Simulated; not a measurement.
Clean, relaxed (110) surface of CoSi2, space group Fm-3m (No. 225) (top face towards +c; atoms held fixed, by place in the list: 1, 2, 3, 4, 5, 6):

```yaml
crystal:
  lattice:
    - [3.75651, 0.00000, 0.00000]
    - [0.00000, 5.31251, 0.00000]
    - [0.00000, 0.00000, 22.63477]
  atoms:
    - { symbol: Co, position: [0.50000, 0.50000, 0.37553] }
    - { symbol: Si, position: [0.00000, 0.75000, 0.37553] }
    - { symbol: Si, position: [0.00000, 0.25000, 0.37553] }
    - { symbol: Co, position: [0.00000, 0.00000, 0.45851] }
    - { symbol: Si, position: [0.50000, 0.25000, 0.45851] }
    - { symbol: Si, position: [0.50000, 0.75000, 0.45851] }
    - { symbol: Co, position: [0.50000, 0.50000, 0.54078] }
    - { symbol: Si, position: [0.00000, 0.75201, 0.54254] }
    - { symbol: Si, position: [0.00000, 0.24799, 0.54254] }
    - { symbol: Co, position: [0.00000, 0.00000, 0.62527] }
    - { symbol: Si, position: [0.50000, 0.24932, 0.62229] }
    - { symbol: Si, position: [0.50000, 0.75068, 0.62229] }
```

These are results of DFT PBEsol, scalar-relativistic, plane waves, PAW, not measurements. Cutoff 420 eV; k points 8×6×1 on the computed 12-atom cell (Γ-centred); Gaussian smearing, width 0.10 eV; no spin polarisation. A dipole correction removes the field between periodic images along c.

B (atom) is adsorbed on the top face, one adsorbate per 20.0 Å², and relaxed from 2 starting sites (fractions of a and b). The adsorption energy is E(slab + adsorbate) − E(slab) − E(free adsorbate, spin-polarised where open-shell). Heights count from the highest slab atom after relaxation. Δφ is the top face's. Δp counts per cell along +c. Bonded neighbours lie within 1.25 times the sum of covalent radii (1.35 for H) and, on that scale, within 12 % of the closest. With the adsorbate the cell is lengthened along c to keep the vacuum.

```tsv
start	ends at	E_ads (eV)	height (Å)	shortest contact	Δφ (eV)	Δp (e·Å)
top (Co) at (0.00, 0.00)	(0.00, 0.00), 1 bonded neighbour (Co)	-4.05	1.73	B–Co 1.73 Å	+0.42	-0.046
hollow (Si-Co-Si) at (0.33, 0.00)	(0.50, 0.00), 4 bonded neighbours (Co and Si)	-5.60	0.89	B–Si 1.89 Å	+0.09	-0.014
```

Among the sites tried, the lowest end comes from the hollow (Si-Co-Si) at (0.33, 0.00) start; other sites may lie lower.

Each end is the local minimum or symmetric point that its start leads to. The slab is only 5.6 Å thick, so the energies aren't converged with thickness.

Spin polarisation was left out, and a magnetic state may lie lower.

Wall times, where recorded: PBEsol cell relaxation (3 atoms), 44 s on one thread; PBEsol single point, 2.8 min on one thread; PBEsol relaxation (3 runs, 12 to 13 atoms), 1.9 to 8.3 min each on 2 threads. They ran on AMD EPYC 7R43 (Zen 3) or Arm Neoverse V2 (where recorded). Launch command of the longest: `dft run input.yaml --threads 2 --pin off --max-ram 5120MiB --backend cpu --events-out ev --progress --plain --runs-dir out`. This isn't a like-for-like benchmark. Some hosts were shared with other jobs. The program was a development build.
